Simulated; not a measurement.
**ZnPt₃: strain energy, fitted**

ZnPt₃, Pm-3m, a = 3.875 Å. The structure is a COD entry; whether it is the stable form wasn't checked. The program: PBEsol, PAW, 420 eV, Γ-centred 14×14×14 mesh on 4 atoms, Gaussian smearing 0.10 eV; no spin polarisation. Series: biaxial strain in the a-b plane, c and atoms relaxed; x is the strain in per cent. y is the free energy over the unstrained cell, V0 = 14.543 Å³/atom.

| x (%) | y (meV/atom) |
| --- | --- |
| -3.0 | 23.46 |
| -2.0 | 9.80 |
| -1.0 | 2.32 |
| 0.0 | 0.00 |
| 1.0 | ? |
| 2.0 | 7.90 |
| 3.0 | 16.48 |

Problem. Fit y = c2 x² + c3 x³ to the other rows, turn c2 into a modulus, and predict the missing energy.

Solution. Least squares on the rows shown. y = 2.2177 x² − 0.12839 x³. In eV per unit strain² c2 is 22.18; M is the biaxial modulus (E = M V0 ε²): 22.18 × 160.2 / (14.543) = 244 GPa. At x = 1.0 the fit asked for gives 2.09 meV/atom. The run gave 2.11 meV/atom, so the fit is 0.02 meV/atom too low, within the rms miss on the fitted rows (0.05 meV/atom).

Spin–orbit coupling is left out, which can shift energies with elements as heavy as these.

Wall times with 4 atoms in the input, where recorded: PBEsol single point, 13 s; PBEsol cell relaxation (6 runs), 3.2 to 3.7 min each. They ran on one thread of Arm Neoverse V1. This isn't a like-for-like benchmark. The hosts were shared with other jobs. The program was a development build.
